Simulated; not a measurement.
## Frozen normal mode in AlGaN$_{2}$

Level of theory: DFT LDA, scalar-relativistic, plane waves, PAW. Settings: plane waves to 420 eV, k-mesh 8×8×6 (Γ-centred), Gaussian smearing 0.05 eV. No spin polarisation. Energies are free energies at this smearing, counted from the undisturbed cell; pressure is positive in compression.

Zero of the scan (relaxed at this level; it needn't be the usual structure):

```
Al Ga N
1.0
     3.11529    0.00000    0.00000
     0.00000    3.11529    0.00000
     0.00000    0.00000    4.38433
Al Ga N
1 1 2
Direct
  0.50000 0.50000 0.50000
  0.00000 0.00000 0.00000
  0.50000 0.00000 0.74005
  0.00000 0.50000 0.25995
```

A zone-centre mode of this cell is frozen in: each atom moves by x times its row below, so x is the largest displacement.
```
atom ux uy uz
 Al1   0.707   0.707  0.000
 Ga2  -0.381  -0.381  0.000
  N3  -0.075   0.610  0.000
  N4   0.610  -0.075  0.000
```

| x (Å) | ΔE (meV/cell) |
| --- | --- |
| -0.3000 | 625.5 |
| -0.1500 | 158.9 |
| 0.0000 | 0.0 |
| 0.0375 | 10.0 |
| 0.0750 | 39.9 |
| 0.1125 | 89.6 |
| 0.1875 | 247.5 |
| 0.2250 | 355.0 |
| 0.2625 | 481.2 |

(1) Predict the gap on the mesh (eV) at each point.

## Answers

(1)
```csv
x (Å),gap on the mesh (eV)
-0.3000,2.76
-0.1500,2.98
0.0000,3.05
0.0375,3.05
0.0750,3.03
0.1125,3.01
0.1875,2.93
0.2250,2.88
0.2625,2.83
```

Timing: 9 of the runs behind this (LDA single point; inputs of 4 atoms) needed 2.3 to 4.2 s of wall time each (median 2.4 s), on 1 to 2 threads of Intel Xeon Platinum 8375C (Ice Lake) or Intel Xeon Platinum 8488C (Sapphire Rapids). Launch command of the longest: `dft run input.yaml --threads 1 --pin off --max-ram 2560MiB --backend cpu --events-out ev --progress --plain --runs-dir out`. The hosts were shared, and the program was a development build.
